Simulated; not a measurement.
Runs of the program on ScGa3. It takes space group Pm-3m (No. 221, cubic). Conventional cell: a = 4.095 Å, b = 4.095 Å, c = 4.095 Å, α = 90.00°, β = 90.00°, γ = 90.00°. Around Ga (site symmetry 4/mmm) lie 8 Ga at 2.90 Å and 4 Sc at 2.90 Å. Around Sc (site symmetry m-3m) lie 12 Ga at 2.90 Å.

| task | level | spin | cell | k mesh | smearing | points for each segment of the path | gap on the mesh (eV) | pressure (GPa) | relaxed volume (Å³/atom) |
| --- | --- | --- | --- | --- | --- | --- | --- | --- | --- |
| relaxation of cell and atoms | LDA | off | relaxed | 7 × 7 × 7 | fermi-dirac 0.05 eV | - | - | 0.0 | 15.91 |
| band structure | LDA | off | as given | 7 × 7 × 7 | fermi-dirac 0.05 eV | 14 | none | (a) | - |
| relaxation of cell and atoms | PBE | off | relaxed | 7 × 7 × 7 | fermi-dirac 0.05 eV | - | none | 0.0 | 17.54 |
| band structure | PBE | SOC, no magnetisation | as given | 5 × 5 × 5 | fermi-dirac 0.05 eV | 14 | none | 1.0 | - |
| band structure | PBE | off | as given | 7 × 7 × 7 | fermi-dirac 0.05 eV | 14 | none | (b) | - |
| single point | PBE | off | as given | 7 × 7 × 7 | gaussian 0.011 eV | - | none | 1.2 | - |

Alike in all rows: potentials or basis built-in PAW; cutoff (eV) 420.

Estimate the missing entries.

(a) -5.4; (b) 1.4.

Caveats: the plane-wave basis is chosen anew once the cell has moved, so the energies of steps on either side of that aren't comparable (some runs); the PAW data sets come from PBE, with cores solved anew for the run's functional, which leaves a small shift of forces and pressure (some runs).

A k mesh can miss the band edges, and rows without SOC leave out spin-orbit coupling on Ga.

A gap of «none» marks a metal or a gap under the smearing width.

Wall time of the runs with 4 atoms in the input: PBE single point, 1.1 s; LDA band structure, 2.2 s; PBE band structure, 3.1 s; PBE cell relaxation, 3.6 s; LDA cell relaxation, 3.8 s; PBE band structure with spin-orbit coupling, 29 s. They ran on 2 threads of AMD EPYC 7R13 (Zen 3) or Arm Neoverse V2. Launch command: `dft run input.yaml --threads 2 --pin off --max-ram 5632MiB --backend cpu --events-out ev --progress --plain --runs-dir out`. This isn't a like-for-like benchmark. The hosts were shared with other jobs. The program was a development build.
